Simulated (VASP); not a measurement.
**NbRu3 under changes of volume**

One of the cells (15.328 Å³/atom); the others are scaled copies at fixed shape and fractional positions:

```
CELL_PARAMETERS angstrom
2.79344 0.00000 0.00000
-1.39672 2.41919 0.00000
0.00000 0.00000 9.07296
ATOMIC_POSITIONS crystal
Ru 0.33333 0.66667 0.23509
Ru 0.33333 0.66667 0.76491
Ru 0.00000 0.00000 0.00000
Nb 0.00000 0.00000 0.50000
```

The cell comes from a database or a generator and needn't be the stable form of this composition.

- Program: VASP 6.6.1
- Functional: PBE
- Potentials or basis: VASP PAW PBE potentials, release 64 (Ru_pv, Nb_sv)
- Cutoff: 520 eV
- k mesh: 11 × 11 × 3
- Occupations: fermi-dirac, width 0.05 eV
- Spin: no spin polarisation

```tsv
volume (Å³/atom)	energy over the lowest point (meV/atom)	pressure (GPa)	largest force (eV/Å)
14.126	?	?	?
14.427	8.61	7.5	0.026
14.727	0.00	1.6	0.056
15.328	12.90	-8.2	0.193
15.629	32.24	-12.4	0.250
15.930	58.95	-16.1	0.300
```

Q: What does the run at 14.126 Å³/atom give?

A: Energy over the lowest point 28.89 meV/atom; pressure 14.1 GPa; largest force 0.118 eV/Å.

Worked out: A Birch-Murnaghan fit of order 3 (a polynomial in V^(-2/3)) to the other rows has its minimum at 14.82 Å³/atom with B0 = V·E''(V) = 264 GPa and B' = 4.8 at fixed shape and positions, which overstates the stiffness. It gives 29.01 meV/atom at 14.126 Å³/atom, against the run's 28.89, and -dE/dV = 14.3 GPa, against 14.1.

Energies are extrapolated to zero smearing.

Run times: 6 timed runs behind this (PBE equation of state; inputs of 4 atoms) took 47 to 70 s of wall time each (median 66 s), on one MPI rank of AMD EPYC 9R45 (Zen 5). Launch command: `mpirun -np 1 vasp_std > vasp.out`. The hosts were shared with other jobs, which can slow a run.
